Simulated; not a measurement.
**Does relaxation matter for the field gradients of Na4MgC6S6N6?**

Start: a COD entry.

Space group P-31c (No. 163); a = 8.6380, c = 13.9930 Å, γ = 120.00°.

```csv
site,Wyckoff,site symmetry,x,y,z
Na1,2b,-3..,0.0000,0.0000,0.0000
Na3,2c,3.2,0.3333,0.6667,0.2500
Na5,4f,3..,0.6667,0.3333,0.0227
Mg,2d,3.2,0.6667,0.3333,0.2500
C,12i,1,0.3407,0.3415,0.1363
S,12i,1,0.1617,0.3517,0.1078
N,12i,1,0.4680,0.3371,0.1578
```

One atom of each set is listed.

Method: Kohn–Sham DFT, PBE, plane waves and PAW, scalar-relativistic, 420 eV cutoff, Γ-centred 4×4×2 k-points, Fermi–Dirac smearing 0.02 eV.

The largest force at the start is 2.3 eV/Å. Relaxing the ions at fixed cell moves them by 0.027 Å at most (atom 7, Na) and 0.019 Å rms.

```tsv
site	moved (Å)	first shell before	first shell after	V_zz before (10²¹ V/m²)	η before
Na1	0.000	6 S at 3.04 Å	6 S at 3.04 Å	0.25	0.00
Na3	0.000	6 S at 3.09 Å	6 S at 3.08 Å	-0.28	0.00
Na5	0.027	3 N at 2.56 Å, 3 S at 2.98 Å	3 N at 2.53 Å, 3 S at 2.99 Å	-0.59	0.00
Mg	0.000	6 N at 2.16 Å	6 N at 2.16 Å	-0.17	0.00
C	0.023	1 N at 1.16 Å, 1 S at 1.64 Å, angle 179°	1 N at 1.18 Å, 1 S at 1.64 Å, angle 179°	-3.15	0.15
S	0.015	1 C at 1.64 Å	1 C at 1.64 Å	21.9	0.11
N	0.018	1 C at 1.16 Å, 1 Mg at 2.16 Å, angle 158°; also 1 Na at 2.56 Å	1 C at 1.18 Å, 1 Mg at 2.16 Å, angle 158°; also 1 Na at 2.53 Å	-4.08	0.13
```

(1) What are V_zz and η after the relaxation?

Answers

(1) 

```csv
site,V_zz after,η after,change of V_zz
Na1,0.25,0.00,0.00
Na3,-0.28,0.00,0.00
Na5,-0.61,0.00,-0.02
Mg,-0.22,0.00,-0.05
C,-3.08,0.16,+0.07
S,21.4,0.11,-0.52
N,-3.53,0.18,+0.55
```

The largest change of V_zz is on N, from -4.08 to -3.53. In per cent, |V_zz| changes by +3 on Na, -2 on C, -2 on S, -13 on N (all sites that start above 0.5).

Run times: of two timed runs behind this (inputs of 46 atoms), the shorter took 2.5 min of wall time and the longer 6.7 min, on one thread of Arm Neoverse V1. Launch command: `dft run input.yaml --threads 1 --pin off --max-ram 3072MiB --backend cpu --events-out ev --progress --plain --runs-dir out`. The hosts were shared, and the program was a development build.
